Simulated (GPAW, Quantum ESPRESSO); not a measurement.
Given: the input of a run of Quantum ESPRESSO 7.5 on AgRh. Atoms were shifted at random by some hundredths of an Å from the given cell, which wasn't relaxed again for these runs. The cell comes from a database or a generator and needn't be the stable form of this composition.

The input pw.in:

```
&CONTROL
  calculation = 'scf'
  prefix = 'pwscf'
  outdir = './tmp'
  pseudo_dir = './pseudo'
  tprnfor = .true.
  tstress = .true.
  disk_io = 'nowf'
/
&SYSTEM
  ibrav = 0
  nat = 2
  ntyp = 2
  ecutwfc = 60
  nbnd = 26
  occupations = 'smearing'
  smearing = 'fd'
  degauss = 0.00367493
/
&ELECTRONS
  conv_thr = 4d-10
  electron_maxstep = 120
  mixing_beta = 0.5
/
ATOMIC_SPECIES
Ag   107.8682 Ag_ONCV_PBE-1.0.oncvpsp.upf
Rh   102.9055 Rh_ONCV_PBE-1.0.oncvpsp.upf
CELL_PARAMETERS angstrom
   2.7775881998    0.0000000000    0.0000000000
  -1.3887940999    2.4054619423    0.0000000000
   0.0000000000    0.0000000000    4.8086020000
ATOMIC_POSITIONS crystal
Ag    -0.0272880000   -0.0047970000    0.5034490000
Rh     0.6713290000    0.3145220000   -0.0088590000
K_POINTS automatic
11 11 6 0 0 0
```

Potentials or basis: SSSP 1.3 efficiency PBE.

Command:

```console
$ OMP_NUM_THREADS=1 pw.x -in pw.in > pw.out
```

**Question.** Translate it to GPAW 26.7.0 (ASE script). Potentials or basis there: GPAW PAW data sets (gpaw-data 1.2.1), cutoff 600 eV.

**Answer.** As run (cutoffs and basis follow the program's own potentials, and thresholds, step limits or extra output files can differ):

run.py

```python
from ase import Atoms
from ase.dft.bandgap import bandgap
from ase.io import write
from ase.units import GPa
from gpaw import GPAW, PW

atoms = Atoms(['Ag', 'Rh'],
              cell=[[2.7775881998, 0.0, 0.0],
                    [-1.3887940999, 2.4054619423, 0.0],
                    [0.0, 0.0, 4.808602]],
              scaled_positions=[[-0.027288, -0.004797, 0.503449],
                                [0.671329, 0.314522, -0.008859]],
              pbc=True)

calc = GPAW(mode=PW(600),
            xc='PBE',
            kpts={'size': (11, 11, 6), 'gamma': True},
            occupations={'name': 'fermi-dirac', 'width': 0.05},
            nbands=29,
            convergence={'density': 1e-05, 'energy': 1e-05},
            maxiter=150,
            txt='gpaw.txt')
atoms.calc = calc
energy = atoms.get_potential_energy()
forces = atoms.get_forces()
stress = atoms.get_stress()
calc.write('gs.gpw')
write('result.traj', atoms)
print(f'Energy: {energy:.6f} eV')
print('Forces (eV/A):')
print(forces.round(4))
print('Stress (GPa):', (stress / GPa).round(3))
print('Fermi level:', round(calc.get_fermi_level(), 4), 'eV')
print(f'Gap: {bandgap(calc)[0]:.4f} eV, direct: {bandgap(calc, direct=True)[0]:.4f} eV')
```

Potentials or basis: GPAW PAW data sets (gpaw-data 1.2.1), pw.

Run with:

```sh
$ OMP_NUM_THREADS=1 python run.py
```

Both were run:

|  | Quantum ESPRESSO | GPAW |
| --- | --- | --- |
| Pressure | -2.3 GPa | -1.3 GPa |
| Largest force | 0.434 eV/Å | 0.435 eV/Å |

The potentials hold 36 and 32 valence electrons a cell.

Pressure is positive in compression.

Wall times with 2 atoms in the input: PBE single point in Quantum ESPRESSO, 1.8 min on one thread of AMD EPYC 7R13 (Zen 3). The times give a sense of scale. The hosts were shared, so the times are rough.
